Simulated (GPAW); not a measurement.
## In2Au: single point with PBEsol

Crystal: In2Au.

```
Au In
1.0
     0.00000    3.25100    3.25100
     3.25100    0.00000    3.25100
     3.25100    3.25100    0.00000
Au In
1 2
Direct
  0.00389 0.00091 0.00523
  0.74586 0.76692 0.74281
  0.24729 0.24960 0.23844
```

The cell isn't the ideal one: atoms moved at random, drawn with an rms of 0.05 Å.

```
Program             : GPAW 26.7.0
Task                : single point
Functional          : PBEsol
Potentials or basis : PAW data sets generated in the run's folder for this functional
Cutoff              : 600 eV
Basis               : pw
k mesh              : 7 × 7 × 7
Occupations         : fermi-dirac, width 0.05 eV
Spin                : no spin polarisation
```

```
Pressure               : 1.4 GPa
Largest force          : 0.513 eV/Å
Band gap on the k mesh : none (metal or under the smearing width)
```

Forces on the atoms (eV/Å):
```
Au  -0.200 -0.467 -0.069
In  -0.117  0.186 -0.148
In   0.317  0.282  0.217
```

Stress tensor (GPa, compression positive):
```
1.53 0.77 0.16
0.77 1.30 0.89
0.16 0.89 1.51
```

Levels at points of the mesh, in eV from the Fermi level:
```tsv
k point	band 17	band 18	band 19	band 20	band 21	band 22
(0.00, 0.00, 0.00)	0.33	2.97	2.99	3.05	3.57	3.76
```

Run time: 2.4 min on 1 thread of Intel(R) Xeon(R) 6975P-C (Granite Rapids), on a shared host, peak memory 0.45 GiB.

Caveat: with these Cu and Au data sets, volumes or pressures lay over 1.5 % or 2 GPa off other programs in two to four cells of ten. Spin-orbit coupling is left out, which matters for the levels of Au.
